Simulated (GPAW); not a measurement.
**Fitting the PBEsol energy curve of SrFeO3**

```cif
data_structure
_symmetry_space_group_name_H-M 'Pm-3m'
_symmetry_Int_Tables_number 221
_cell_length_a 3.8288
_cell_length_b 3.8288
_cell_length_c 3.8288
_cell_angle_alpha 90.000
_cell_angle_beta 90.000
_cell_angle_gamma 90.000
_cell_volume 56.13
loop_
_atom_site_label
_atom_site_type_symbol
_atom_site_symmetry_multiplicity
_atom_site_Wyckoff_symbol
_atom_site_fract_x
_atom_site_fract_y
_atom_site_fract_z
_atom_site_occupancy
Sr1 Sr 1 a 0.00000 0.00000 0.00000 1
Fe1 Fe 1 b 0.50000 0.50000 0.50000 1
O1 O 3 c 0.50000 0.50000 0.00000 1
```

The cell is a database's computed one, not the measured one.

The cell was scaled at fixed shape and fractions and run with GPAW, PAW data sets generated for this functional, cutoff 800 eV; PBEsol, k mesh 6 × 6 × 6 on the cell of 5 atoms, fermi-dirac occupations of 0.05 eV, collinear spin, ferromagnetic start, no spin-orbit coupling. Energies are those that the program minimises, any entropy of the smearing included. For a metal such a mesh isn't converged to the digits shown. The magnetic state is the one that the start led to, which needn't be the lowest.

```tsv
V (Å³/atom)	energy over the lowest row (meV/atom)
10.5524	7.36
10.7769	?
11.0014	0.00
11.2259	2.77
11.4505	9.42
11.6750	19.59
11.8995	32.56
```

Question: Fit the third-order Birch-Murnaghan form, give V0, B0 and B′, and predict the energy left open.

Answer: With y = (V0/V)^(2/3), E = E0 + (9 V0 B0/16) [(y - 1)³ B′ + (y - 1)² (6 - 4y)]. Least squares through the rows shown give V0 = 10.9576 Å³/atom, E0 = -0.13 meV, B0 = 149.9 GPa (1 eV/Å³ = 160.218 GPa) and B′ = 4.33, with a largest miss of 0.09 meV, so B0 and B′ are loose. At V = 10.7769 the form with these constants gives 1.31 meV; the run gave 1.27 meV an atom.

Timing: the PBEsol equation of state behind this (5 atoms in its input) took 11 min of wall time on one thread of Intel Xeon at 2.7 GHz. The host was shared, so the time is rough.
